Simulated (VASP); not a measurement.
Write the native input for VASP 6.6.1 that does the following.

```yaml
Task: single point
Functional: PBE
Potentials_or_basis: VASP PAW PBE potentials, release 64 (H, N, Na_pv)
Cutoff: 520 eV
k_mesh: 5 × 5 × 5
Occupations: fermi-dirac, width 0.1 eV
Spin: no spin polarisation
Dipole_correction: no
Further_INCAR_settings: LREAL = Auto; ALGO = Fast; EDIFF = 1e-07; NBANDS = 42
```

The structure of NaH2N lies in POSCAR:

```
NaH2N
1.0
   -4.5308990000      0.0000000000      4.0813030000
    4.5308990000      0.0000000000      4.0813030000
    0.0000000000      5.2938960000      4.0813030000
H N Na
8 4 4
Direct
    0.3320000000      0.4120000000      0.8860000000
    0.2980000000      0.2180000000      0.1140000000
    0.5880000000      0.6680000000      0.1140000000
    0.7820000000      0.7020000000      0.8860000000
    0.4180000000      0.8380000000      0.6140000000
    0.4520000000      0.0320000000      0.3860000000
    0.1620000000      0.5820000000      0.3860000000
    0.9680000000      0.5480000000      0.6140000000
    0.2365000000      0.2365000000      0.0000000000
    0.7635000000      0.7635000000      0.0000000000
    0.5135000000      0.0135000000      0.5000000000
    0.9865000000      0.4865000000      0.5000000000
    0.8548000000      0.8548000000      0.2904000000
    0.1452000000      0.1452000000      0.7096000000
    0.8952000000      0.3952000000      0.2096000000
    0.6048000000      0.1048000000      0.7904000000
```

One way to write it, as run:

INCAR

```
  PREC = Accurate
  ENCUT = 520
  EDIFF = 1E-7
  ISMEAR = -1
  SIGMA = 0.1
  LREAL = Auto
  LASPH = T
  NELM = 100
  ALGO = Fast
  ISIF = 2
  LWAVE = F
  LCHARG = F
  GGA = PE
  NBANDS = 42
```

KPOINTS

```
regular mesh
0
Gamma
  5 5 5
```

Potentials or basis: VASP PAW PBE potentials, release 64 (H, N, Na_pv).

Command:

```sh
$ cat potpaw_PBE.64/H/POTCAR potpaw_PBE.64/N/POTCAR potpaw_PBE.64/Na_pv/POTCAR > POTCAR
$ mpirun -np 1 vasp_std > vasp.out
```

It gave:

```yaml
Pressure: 8.3 GPa
Largest_force: 4.476 eV/Å
Band_gap_on_the_k_mesh: 2.08 eV, indirect (least direct gap 2.11 eV)
```

Caveat: an odd mesh through Γ misses points on the zone boundary, where band edges often lie; forces of over 1 eV/Å show positions far from the minimum, so gaps and moduli don't describe the material at rest.

Run time: 13 min on 1 thread of AMD EPYC 7R43 64-Core Processor (Zen 3) (shared host), peak memory 0.36 GiB.
